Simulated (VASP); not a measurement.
AlH3:

```
Al H
1.0
     2.20370    1.27231    3.90353
    -2.20370    1.27231    3.90353
     0.00000   -2.54462    3.90353
Al H
2 6
Direct
  0.50000 0.50000 0.50000
  0.00000 0.00000 0.00000
  0.38262 0.75000 0.11738
  0.75000 0.11738 0.38262
  0.88262 0.61738 0.25000
  0.25000 0.88262 0.61738
  0.61738 0.25000 0.88262
  0.11738 0.38262 0.75000
```

The cell comes from a database or a generator and needn't be the stable form of this composition.

- Program: VASP 6.6.1
- Task: relaxation of cell and atoms
- Functional: PBEsol
- Potentials or basis: VASP PAW PBE potentials, release 64 (Al, H)
- Cutoff: 600 eV
- k mesh: 9 × 9 × 9
- Occupations: gaussian, width 0.02 eV
- Spin: no spin polarisation

At the start: pressure 1.5 GPa; volume 8.21 Å³/atom.

Task: Where does the relaxation end?

Result: Over 12 steps the energy falls by 3.5 meV/atom and the volume is 8.01 Å³/atom (-2.5 %); space group R-3c (No. 167, to 0.05 Å).

The path:
| step | energy change (eV) | largest force (eV/Å) | pressure (GPa) | volume (Å³) |
| --- | --- | --- | --- | --- |
| 1 | 0.0000 | 0.1247 | 1.45 | 65.67 |
| 2 | -0.0079 | 0.0848 | 0.40 | 66.38 |
| 3 | -0.0098 | 0.0534 | -0.41 | 66.95 |
| 4 | -0.0114 | 0.0510 | -0.39 | 66.81 |
| 5 | -0.0156 | 0.0434 | -0.33 | 66.38 |
| 6 | -0.0221 | 0.0262 | -0.21 | 65.54 |
| 7 | -0.0256 | 0.0170 | 0.04 | 63.88 |
| 8 | -0.0260 | 0.0040 | -0.03 | 64.32 |
| 9 | -0.0280 | 0.0051 | 0.14 | 63.94 |
| 10 | -0.0280 | 0.0047 | 0.13 | 63.96 |
| 11 | -0.0278 | 0.0100 | -0.28 | 64.24 |
| 12 | -0.0280 | 0.0002 | 0.00 | 64.04 |

Final structure:
```xyz
8
Lattice="2.1705 1.2532 3.9241 -2.1705 1.2532 3.9241 0.0000 -2.5063 3.9241" Properties=species:S:1:pos:R:3 pbc="T T T"
Al    0.0000    0.0000    5.8861
Al    0.0000    0.0000    0.0000
H    -0.7530    1.2021    4.9051
H     1.4176    0.0511    4.9051
H     0.6646    1.2532    6.8671
H    -1.4176   -0.0511    6.8671
H     0.7530   -1.2021    6.8671
H    -0.6646   -1.2532    4.9051
```

Caveat: the PAW data sets were made with another functional, which shifts forces and pressure a little.

Timing: the PBEsol cell relaxation behind this (8 atoms in its input) took 5.3 min on one MPI rank of Intel Xeon 6975P-C (Granite Rapids). Launch command: `mpirun -np 1 vasp_std > vasp.out`. The host was shared with other jobs.
